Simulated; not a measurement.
# SiO2: one atom moved over a plane

Aim: for SiO2, map the energy of atom 1 (Si) over a plane.

Program: an electronic-structure code. Level of theory: DFT PBE, scalar-relativistic, plane waves, PAW. These are calculated values, not measurements.

1 further run of the same task is left out (set aside as unsound or not needed). Runs told in other sessions of the task aren't counted.

## Step 1: The starting structure

Symmetry: P4_2/mnm, No. 136, tetragonal system. Conventional cell: a = 4.236 Å, b = 4.236 Å, c = 2.690 Å, α = 90.00°, β = 90.00°, γ = 90.00°. Si (site symmetry mmm) has 6 O at 1.77 to 1.84 Å in its first shell of neighbours. O (site symmetry m2m) has 3 Si at 1.77 to 1.84 Å in its first shell of neighbours.

Coordinates:

```xyz
6
Lattice="4.2361 0.0000 0.0000 0.0000 4.2361 0.0000 0.0000 0.0000 2.6905" Properties=species:S:1:pos:R:3 pbc="T T T"
Si    2.1181    2.1181    1.3452
Si    0.0000    0.0000    0.0000
O     2.9357    2.9357    0.0000
O     0.8176    3.4185    1.3452
O     1.3004    1.3004    0.0000
O     3.4185    0.8176    1.3452
```

It goes back to an entry of the Materials Project, which need not be the stable form.

This cell was relaxed beforehand with the same method: volume 8.05 Å³/atom, gap on the mesh 5.04 eV.

## Step 2: Zero of energy

The reference gives a free energy of -3547.0190 eV, pressure 0.00 GPa, largest force 0.000 eV/Å and gap on the mesh 5.04 eV. It was computed beforehand with the settings of the runs below.

## Step 3: Setting up one atom moved over a plane

Atom 1 (Si) is moved by p along (1.000, 0.000, 0.000) and q along (0.000, 0.000, 1.000) (Å), all else fixed; its images in the other cells move with it. Points alike by symmetry are run once.

## Step 4: p = -0.450, q = -0.450

input.yaml

```yaml
crystal:
  lattice:
    - [4.2361165343, 0.0, 0.0]
    - [0.0, 4.2361165343, 0.0]
    - [0.0, 0.0, 2.6904781063]
  atoms:
    - { symbol: Si, position: [0.3937706278, 0.5, 0.3327434819] }
    - { symbol: Si, position: [0.0, 0.0, 0.0] }
    - { symbol: O, position: [0.6930152167, 0.6930152167, 0.0] }
    - { symbol: O, position: [0.1930152167, 0.8069847833, 0.5] }
    - { symbol: O, position: [0.3069847833, 0.3069847833, 0.0] }
    - { symbol: O, position: [0.8069847833, 0.1930152167, 0.5] }
basis:
  ecutwfc: 420
kpoints:
  mp_grid: { grid: [6, 6, 8] }
hamiltonian:
  xc: pbe
scf:
  occupations: { method: gaussian, width: 0.05 }
output:
  forces: true
  stress: true
  eigenvalues: true
```

Run with:

```sh
> dft run input.yaml --threads 2 --pin off --max-ram 5120MiB --backend cpu --events-out ev --progress --plain --runs-dir out
```

What it wrote, shortened:

```text
Warning: RAYON_NUM_THREADS=2 ignored (pool sized by the plan → 2); use --threads N
[...]
Pseudopotentials: kind: paw
Pseudopotential: Si, paw, valence charge 4, recommended cutoff 420 eV (normal), Si.paw
Pseudopotential: O, paw, valence charge 6, recommended cutoff 420 eV (normal), O.paw
Functional definition: PBE
[...]
Crystal: 6 atoms, lattice volume = 48.280 Å³
Basis set: ecut = 420 eV, 961 PW (Γ), exchange–correlation on 60×60×36 points (8 copies of the dense FFT grid, shifted against one another)
Bands: 22, of which v1, the nominal top of the filled ones, is band 16 counted from 1 (15 counted from 0)
Symmetry: 1 space group operations
Space group: P1 (ITA 1), of the structure as read, at distance tolerance 3.6e-5 Å
k-points: 148 of 288 (time reversal used)
[...]
SCF iter   1: F=—  HF=-3539.784068 eV  |F-HF|=—  |Δ(HF+E_count)|=         —  Δρ=8.25e-3  dr2=3.92e-2  ethr=1.77e-3  ⟨swp⟩=6.1  Hψ=18642  notcnv=0  defer=4
[...]
SCF iter   6: F=-3539.775666 eV  HF=-3539.775666 eV  |F-HF|=5.09e-9  |Δ(HF+E_count)|=   4.65e-8  Δρ=7.16e-6  dr2=1.42e-8  ethr=3.13e-10  ⟨swp⟩=9.7  Hψ=15596  notcnv=0
[...]
SCF converged after 6 iterations
Free energy (F): -3539.775666 eV
[...]
E sigma→0 (E₀):  -3539.775666 eV
Fermi energy:    12.373773 eV
[...]
--- Forces (eV/Å), atoms counted from 1 ---
  atom   1  Si    17.76848649    21.63199124    24.11865381
  atom   2  Si    -6.23366173     0.08845299    -0.08378117
  atom   3  O     -1.14345788    -0.17168334     0.15889659
  atom   4  O     -0.66929464     0.76468036    -0.23844483
  atom   5  O    -11.37071857   -21.70445471   -23.75704272
  atom   6  O      1.64865353    -0.60897287    -0.19826332
[...]
--- Stress (GPa, compression-positive) ---
        8.626376      12.690418      32.390106
       12.690413      76.430126      67.434222
       32.390109      67.434243      76.263447
  P = ⅓ Tr σ = 53.7733 GPa (537.733 kbar)
--- Band table (eV; the first three rows and the last of 148) ---
  k-point 0: bands = ["-13.7752", "-11.1565", "-8.2751", "-6.7859", "-1.1130", "2.0205", "2.3617", "3.2766", "4.8052", "5.0979", "5.4171", "7.7491", "7.9298", "8.9517", "10.3410", "11.0364", "13.7112", "14.7960", "17.7731", "18.6994", "20.9974"]
[...]
```

Run time: 2.1 s. Hardware: 2 threads of AMD EPYC 9R45 (Zen 5), shared host; peak memory 0.49 GiB.

## Step 5: At p = -0.450, q = 0.000

Changes to input.yaml since step 4:

```diff
@@ -6,3 +6,3 @@
   atoms:
-    - { symbol: Si, position: [0.3937706278, 0.5, 0.3327434819] }
+    - { symbol: Si, position: [0.3937706278, 0.5, 0.5] }
     - { symbol: Si, position: [0.0, 0.0, 0.0] }
```

Run with:

```sh
> dft run input.yaml --threads 2 --pin off --max-ram 5120MiB --backend cpu --events-out ev --progress --plain --runs-dir out
```

What it wrote, shortened:

```text
[...]
SCF converged after 6 iterations
Free energy (F): -3544.307077 eV
[...]
E sigma→0 (E₀):  -3544.307077 eV
Fermi energy:    12.900924 eV
[...]
--- Forces (eV/Å), atoms counted from 1 ---
  atom   1  Si    11.08984334     1.33276606     0.00000000
  atom   2  Si    -6.20774228    -0.07620960     0.00000000
  atom   3  O     -1.71231509    -0.55487676     0.00000000
  atom   4  O     -2.04966747     2.89180604     0.00000000
  atom   5  O     -2.70874605    -3.07980631     0.00000000
  atom   6  O      1.58864776    -0.51369494     0.00000000
[...]
--- Stress (GPa, compression-positive) ---
       -1.987409     -17.134385       0.000000
      -17.134388      31.703366       0.000000
        0.000000       0.000000      21.853847
  P = ⅓ Tr σ = 17.1899 GPa (171.899 kbar)
--- Band table (eV; the first three rows and the last of 100) ---
  k-point 0: bands = ["-13.4544", "-10.9074", "-8.2333", "-6.4301", "-1.1870", "2.3661", "2.7109", "2.8762", "4.9184", "5.1043", "5.5503", "7.7765", "8.2941", "9.3365", "10.2387", "11.2277", "14.5742", "15.3515", "17.8001", "18.8331", "21.0259"]
[...]
```

Run time: 1.4 s. Hardware: 2 threads of AMD EPYC 9R45 (Zen 5), shared host; peak memory 0.45 GiB.

## Step 6: At p = 0.000, q = -0.450

Changes to input.yaml since step 5:

```diff
@@ -6,3 +6,3 @@
   atoms:
-    - { symbol: Si, position: [0.3937706278, 0.5, 0.5] }
+    - { symbol: Si, position: [0.5, 0.5, 0.3327434819] }
     - { symbol: Si, position: [0.0, 0.0, 0.0] }
```

Run with:

```sh
> dft run input.yaml --threads 2 --pin off --max-ram 5120MiB --backend cpu --events-out ev --progress --plain --runs-dir out
```

What it wrote, shortened:

```text
Warning: RAYON_NUM_THREADS=2 ignored (pool sized by the plan → 2); use --threads N
[...]
[... 4 set-up lines as earlier in the session ...]
[...]
Crystal: 6 atoms, lattice volume = 48.280 Å³
Basis set: ecut = 420 eV, 961 PW (Γ), exchange–correlation on 60×60×36 points (8 copies of the dense FFT grid, shifted against one another)
Bands: 22, of which v1, the nominal top of the filled ones, is band 16 counted from 1 (15 counted from 0)
Symmetry: 4 space group operations
Space group: Cmm2 (ITA 35), of the structure as read, at distance tolerance 3.6e-5 Å
k-points: 65 of 288 (time reversal used)
[...]
SCF converged after 7 iterations
Free energy (F): -3544.497744 eV
[...]
E sigma→0 (E₀):  -3544.497744 eV
Fermi energy:    11.957716 eV
[...]
--- Forces (eV/Å), atoms counted from 1 ---
  atom   1  Si     0.00000000     0.00000000    12.64731033
  atom   2  Si     0.00000000    -0.00000000     0.04296897
  atom   3  O      4.93358997     4.93358997    -5.65738365
  atom   4  O      0.20092957    -0.20092957    -0.68770845
  atom   5  O     -4.93358997    -4.93358997    -5.65738365
  atom   6  O     -0.20092957     0.20092957    -0.68770845
[...]
--- Stress (GPa, compression-positive) ---
       26.259224      27.697696      -0.000000
       27.697696      26.259224      -0.000000
       -0.000000      -0.000000      31.138490
  P = ⅓ Tr σ = 27.8856 GPa (278.856 kbar)
--- Band table (eV; the first three rows and the last of 65) ---
  k-point 0: bands = ["-12.4217", "-9.4033", "-8.9419", "-8.6838", "-0.5066", "3.0295", "3.7156", "3.8830", "4.7420", "4.9809", "6.9882", "7.2609", "7.5783", "8.8136", "8.9947", "9.7203", "14.1951", "15.8898", "17.8547", "18.6715", "21.1282"]
[...]
```

Wall time 1 s (2 threads of AMD EPYC 9R45 (Zen 5), shared host); peak memory 0.42 GiB.

## Step 7: p = -0.450, q = -0.225

Changes to input.yaml since step 6:

```diff
@@ -6,3 +6,3 @@
   atoms:
-    - { symbol: Si, position: [0.5, 0.5, 0.3327434819] }
+    - { symbol: Si, position: [0.3937706278, 0.5, 0.416371741] }
     - { symbol: Si, position: [0.0, 0.0, 0.0] }
```

Run with:

```sh
> dft run input.yaml --threads 2 --pin off --max-ram 5120MiB --backend cpu --events-out ev --progress --plain --runs-dir out
```

What it wrote, shortened:

```text
Warning: RAYON_NUM_THREADS=2 ignored (pool sized by the plan → 2); use --threads N
[...]
[... 4 set-up lines as earlier in the session ...]
[...]
Crystal: 6 atoms, lattice volume = 48.280 Å³
Basis set: ecut = 420 eV, 961 PW (Γ), exchange–correlation on 60×60×36 points (8 copies of the dense FFT grid, shifted against one another)
Bands: 22, of which v1, the nominal top of the filled ones, is band 16 counted from 1 (15 counted from 0)
[... 2 set-up lines as earlier in the session ...]
k-points: 148 of 288 (time reversal used)
[...]
SCF converged after 6 iterations
Free energy (F): -3543.354937 eV
[...]
E sigma→0 (E₀):  -3543.354937 eV
Fermi energy:    12.748125 eV
[...]
--- Forces (eV/Å), atoms counted from 1 ---
  atom   1  Si    12.34002072     5.67864398     9.03442804
  atom   2  Si    -6.22792391    -0.04369502    -0.01853701
  atom   3  O     -1.58068938    -0.46169984     0.14603100
  atom   4  O     -1.64048271     2.26766069     0.12198709
  atom   5  O     -4.49681215    -6.90278060    -9.19851642
  atom   6  O      1.60588522    -0.53813214    -0.08539356
[...]
--- Stress (GPa, compression-positive) ---
        0.032810     -10.411380      12.666631
      -10.411389      40.247972      27.322704
       12.666617      27.322704      37.128101
  P = ⅓ Tr σ = 25.8030 GPa (258.030 kbar)
--- Band table (eV; the first three rows and the last of 148) ---
  k-point 0: bands = ["-13.5510", "-11.0012", "-8.2470", "-6.5247", "-1.1707", "2.2796", "2.5223", "3.0909", "4.9364", "5.0576", "5.5203", "7.7694", "8.1828", "9.2181", "10.3008", "11.1789", "14.3173", "15.1218", "17.7754", "18.7474", "20.9798"]
[...]
```

Wall time 2.1 s (2 threads of AMD EPYC 9R45 (Zen 5), shared host); peak memory 0.49 GiB.

## Step 8: Point p = -0.225, q = -0.450

Changes to input.yaml since step 7:

```diff
@@ -6,3 +6,3 @@
   atoms:
-    - { symbol: Si, position: [0.3937706278, 0.5, 0.416371741] }
+    - { symbol: Si, position: [0.4468853139, 0.5, 0.3327434819] }
     - { symbol: Si, position: [0.0, 0.0, 0.0] }
```

Run with:

```sh
> dft run input.yaml --threads 2 --pin off --max-ram 5120MiB --backend cpu --events-out ev --progress --plain --runs-dir out
```

What it wrote, shortened:

```text
[...]
SCF converged after 7 iterations
Free energy (F): -3543.180145 eV
[...]
E sigma→0 (E₀):  -3543.180145 eV
Fermi energy:    12.179625 eV
[...]
--- Forces (eV/Å), atoms counted from 1 ---
  atom   1  Si    11.30462576    11.51824369    16.02809506
  atom   2  Si    -3.27301319     0.06466014     0.01108250
  atom   3  O      0.87317497     1.11651556    -1.51590560
  atom   4  O      0.17386113    -0.29113936    -0.71465289
  atom   5  O     -9.57918395   -12.14034657   -13.35988920
  atom   6  O      0.50055006    -0.26797786    -0.44881070
[...]
--- Stress (GPa, compression-positive) ---
       21.880538      25.088128      22.853892
       25.088151      39.988865      32.561551
       22.853915      32.561551      43.949394
  P = ⅓ Tr σ = 35.2729 GPa (352.729 kbar)
--- Band table (eV; the first three rows and the last of 148) ---
  k-point 0: bands = ["-12.8888", "-10.1715", "-8.6310", "-7.9045", "-0.6856", "2.7435", "2.9575", "4.3038", "4.5855", "4.9964", "6.1398", "7.3409", "8.2628", "8.6478", "9.2337", "10.2948", "14.0644", "15.5220", "17.9257", "18.6679", "21.1453"]
[...]
```

It took 2.2 s on 2 threads of AMD EPYC 9R45 (Zen 5), shared host; peak memory 0.49 GiB.

## Step 9: p = -0.225, q = 0.000

Changes to input.yaml since step 8:

```diff
@@ -6,3 +6,3 @@
   atoms:
-    - { symbol: Si, position: [0.4468853139, 0.5, 0.3327434819] }
+    - { symbol: Si, position: [0.4468853139, 0.5, 0.5] }
     - { symbol: Si, position: [0.0, 0.0, 0.0] }
```

Run with:

```sh
> dft run input.yaml --threads 2 --pin off --max-ram 5120MiB --backend cpu --events-out ev --progress --plain --runs-dir out
```

What it wrote, shortened:

```text
[...]
SCF converged after 7 iterations
Free energy (F): -3546.300704 eV
[...]
E sigma→0 (E₀):  -3546.300704 eV
Fermi energy:    12.721945 eV
[...]
--- Forces (eV/Å), atoms counted from 1 ---
  atom   1  Si     6.26632625     1.77085309     0.00000000
  atom   2  Si    -3.26378323    -0.00931647     0.00000000
  atom   3  O     -1.33818262    -0.64804821     0.00000000
  atom   4  O     -0.48098276     0.51043382     0.00000000
  atom   5  O     -1.67276374    -1.38000324     0.00000000
  atom   6  O      0.48937553    -0.24390355     0.00000000
[...]
--- Stress (GPa, compression-positive) ---
       -0.246078      -4.287606       0.000000
       -4.287604       7.974980       0.000000
        0.000000       0.000000       6.104534
  P = ⅓ Tr σ = 4.6111 GPa (46.111 kbar)
--- Band table (eV; the first three rows and the last of 100) ---
  k-point 0: bands = ["-12.6047", "-9.8039", "-8.5412", "-7.5152", "-0.7766", "3.1055", "3.4490", "4.0219", "4.7415", "5.2296", "5.9725", "7.3314", "8.6815", "8.7739", "9.1980", "10.5300", "14.9139", "16.1533", "18.1575", "18.5732", "21.1299"]
[...]
```

It took 1.5 s on 2 threads of AMD EPYC 9R45 (Zen 5), shared host; peak memory 0.45 GiB.

## Step 10: At p = 0.000, q = -0.225

Changes to input.yaml since step 9:

```diff
@@ -6,3 +6,3 @@
   atoms:
-    - { symbol: Si, position: [0.4468853139, 0.5, 0.5] }
+    - { symbol: Si, position: [0.5, 0.5, 0.416371741] }
     - { symbol: Si, position: [0.0, 0.0, 0.0] }
```

Run with:

```sh
> dft run input.yaml --threads 2 --pin off --max-ram 5120MiB --backend cpu --events-out ev --progress --plain --runs-dir out
```

What it wrote, shortened:

```text
Warning: RAYON_NUM_THREADS=2 ignored (pool sized by the plan → 2); use --threads N
[...]
[... 4 set-up lines as earlier in the session ...]
[...]
Crystal: 6 atoms, lattice volume = 48.280 Å³
Basis set: ecut = 420 eV, 961 PW (Γ), exchange–correlation on 60×60×36 points (8 copies of the dense FFT grid, shifted against one another)
Bands: 22, of which v1, the nominal top of the filled ones, is band 16 counted from 1 (15 counted from 0)
[... 2 set-up lines as earlier in the session ...]
k-points: 65 of 288 (time reversal used)
[...]
SCF converged after 6 iterations
Free energy (F): -3546.453950 eV
[...]
E sigma→0 (E₀):  -3546.453950 eV
Fermi energy:    12.363644 eV
[...]
--- Forces (eV/Å), atoms counted from 1 ---
  atom   1  Si    -0.00000000     0.00000000     5.22636778
  atom   2  Si     0.00000000     0.00000000     0.05150061
  atom   3  O      1.08356109     1.08356109    -2.31969805
  atom   4  O      0.06280136    -0.06280136    -0.31928717
  atom   5  O     -1.08356109    -1.08356109    -2.31969805
  atom   6  O     -0.06280136     0.06280136    -0.31928717
[...]
--- Stress (GPa, compression-positive) ---
        5.664705       6.211986      -0.000000
        6.211986       5.664705      -0.000000
       -0.000000      -0.000000       8.913856
  P = ⅓ Tr σ = 6.7478 GPa (67.478 kbar)
--- Band table (eV; the first three rows and the last of 65) ---
  k-point 0: bands = ["-12.2544", "-8.9239", "-8.7262", "-8.6882", "-0.5771", "3.5495", "3.7677", "4.0291", "4.7824", "5.0292", "6.9906", "7.0804", "7.5555", "9.0471", "9.1264", "9.9261", "14.8012", "16.2855", "18.1805", "18.3746", "21.0522"]
[...]
```

Run time: 1 s. Hardware: 2 threads of AMD EPYC 9R45 (Zen 5), shared host; peak memory 0.41 GiB.

## Step 11: p = -0.225, q = -0.225

Changes to input.yaml since step 10:

```diff
@@ -6,3 +6,3 @@
   atoms:
-    - { symbol: Si, position: [0.5, 0.5, 0.416371741] }
+    - { symbol: Si, position: [0.4468853139, 0.5, 0.416371741] }
     - { symbol: Si, position: [0.0, 0.0, 0.0] }
```

Run with:

```sh
> dft run input.yaml --threads 2 --pin off --max-ram 5120MiB --backend cpu --events-out ev --progress --plain --runs-dir out
```

What it wrote, shortened:

```text
Warning: RAYON_NUM_THREADS=2 ignored (pool sized by the plan → 2); use --threads N
[...]
[... 4 set-up lines as earlier in the session ...]
[...]
Crystal: 6 atoms, lattice volume = 48.280 Å³
Basis set: ecut = 420 eV, 961 PW (Γ), exchange–correlation on 60×60×36 points (8 copies of the dense FFT grid, shifted against one another)
Bands: 22, of which v1, the nominal top of the filled ones, is band 16 counted from 1 (15 counted from 0)
[... 2 set-up lines as earlier in the session ...]
k-points: 148 of 288 (time reversal used)
[...]
SCF converged after 7 iterations
Free energy (F): -3545.618754 eV
[...]
E sigma→0 (E₀):  -3545.618754 eV
Fermi energy:    12.571980 eV
[...]
--- Forces (eV/Å), atoms counted from 1 ---
  atom   1  Si     7.24591923     3.85537613     6.37104763
  atom   2  Si    -3.27496284     0.00318929     0.03439003
  atom   3  O     -0.83087426    -0.23979228    -0.59702362
  atom   4  O     -0.28605694     0.27484484    -0.26981941
  atom   5  O     -3.34371848    -3.64701985    -5.32393623
  atom   6  O      0.48970383    -0.24658126    -0.21469788
[...]
--- Stress (GPa, compression-positive) ---
        4.426698       2.259585       9.078961
        2.259583      14.597954      13.224816
        9.078957      13.224823      16.840516
  P = ⅓ Tr σ = 11.9551 GPa (119.551 kbar)
--- Band table (eV; the first three rows and the last of 148) ---
  k-point 0: bands = ["-12.6818", "-9.9170", "-8.5643", "-7.6275", "-0.7551", "3.0296", "3.2344", "4.1735", "4.6884", "5.1526", "6.0418", "7.3359", "8.5095", "8.7972", "9.2308", "10.4700", "14.6740", "15.8683", "18.1144", "18.5138", "21.0856"]
[...]
```

Run time: 2.2 s. Hardware: 2 threads of AMD EPYC 9R45 (Zen 5), shared host; peak memory 0.49 GiB.

## Step 12: The scan collected

Energy above the undisturbed cell in eV/cell; points alike by symmetry are filled in, and a dash was not computed:

```csv
p \ q,-0.450,-0.225,0.000,0.225,0.450
-0.450,7.243,3.664,2.712,3.664,7.243
-0.225,3.839,1.400,0.718,1.400,3.839
0.000,2.521,0.565,0.000,0.565,2.521
0.225,3.839,1.400,0.718,1.400,3.839
0.450,7.243,3.664,2.712,3.664,7.243
```

Pressure in GPa:

```csv
p \ q,-0.450,-0.225,0.000,0.225,0.450
-0.450,53.8,25.8,17.2,25.8,53.8
-0.225,35.3,12.0,4.6,12.0,35.3
0.000,27.9,6.7,0.0,6.7,27.9
0.225,35.3,12.0,4.6,12.0,35.3
0.450,53.8,25.8,17.2,25.8,53.8
```

Gap on the mesh in eV:

```csv
p \ q,-0.450,-0.225,0.000,0.225,0.450
-0.450,2.67,3.14,3.35,3.14,2.67
-0.225,3.77,4.20,4.38,4.20,3.77
0.000,4.47,4.88,5.04,4.88,4.47
0.225,3.77,4.20,4.38,4.20,3.77
0.450,2.67,3.14,3.35,3.14,2.67
```

## Step 13: Summary of results

```
                         quantity                                       value
                    highest point  7.243 eV/cell at (p, q) = (-0.450, -0.450)
lowest point away from the origin            0.565 eV/cell at (0.000, -0.225)
```

In words: The undisturbed cell is the lowest computed point. Read as harmonic, the points at ±0.225 Å give force constants of 28.38 eV/Å² along p and 22.32 eV/Å² along q: the atom moves more easily along q. The gap on the mesh runs from 2.67 to 5.04 eV over the map. Where forces pass 15 eV/Å atoms stand far too close, the PAW spheres overlap strongly and those numbers are rough.
